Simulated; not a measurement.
# CsO2: computed DOS

```
CELL_PARAMETERS angstrom
-2.23850 2.23850 3.67500
2.23850 -2.23850 3.67500
2.23850 2.23850 -3.67500
ATOMIC_POSITIONS crystal
Cs 0.00000 0.00000 0.00000
O 0.41890 0.41890 0.00000
O 0.58110 0.58110 0.00000
```

The geometry is COD entry 1537129, unchecked; take it as a test cell.

Spin–orbit coupling is left out, though it moves levels of the heavy atoms by tenths of an eV or more.

These are results of an electronic-structure code, DFT, PBEsol, all-electron LAPW, scalar-relativistic, not measurements.

Settings: a Γ-centred 8×8×8 k mesh, Fermi–Dirac smearing of 0.03 eV, basis error target 0.5 meV/atom, no spin polarisation.

States per eV and cell, averaged over 0.6 eV, from -9.4 to 5.4 eV, with energies (bin centres) from the Fermi level; empty bins are left out. 

```json
{"E (eV)": "-9.2", "total": "3.60"}
{"E (eV)": "-8.6", "total": "6.19"}
{"E (eV)": "-8.0", "total": "0.22"}
{"E (eV)": "-7.4", "total": "4.65"}
{"E (eV)": "-6.8", "total": "5.33"}
{"E (eV)": "-6.2", "total": "0.01"}
{"E (eV)": "-0.8", "total": "0.51"}
{"E (eV)": "-0.2", "total": "6.05"}
{"E (eV)": "0.4", "total": "0.11"}
{"E (eV)": "2.8", "total": "0.08"}
{"E (eV)": "3.4", "total": "1.27"}
{"E (eV)": "4.0", "total": "1.58"}
{"E (eV)": "4.6", "total": "2.04"}
{"E (eV)": "5.2", "total": "2.49"}
```

Time and hardware: the run behind this (3 atoms in its input) needed 9.6 min of wall time on one thread of Arm Neoverse V2, with a peak memory of 3.5 GiB. The command was `dft run input.yaml --threads 1 --pin off --max-ram 4096MiB --backend cpu --events-out ev --progress --plain --runs-dir out`. The host was shared with other jobs. The program was a development build.
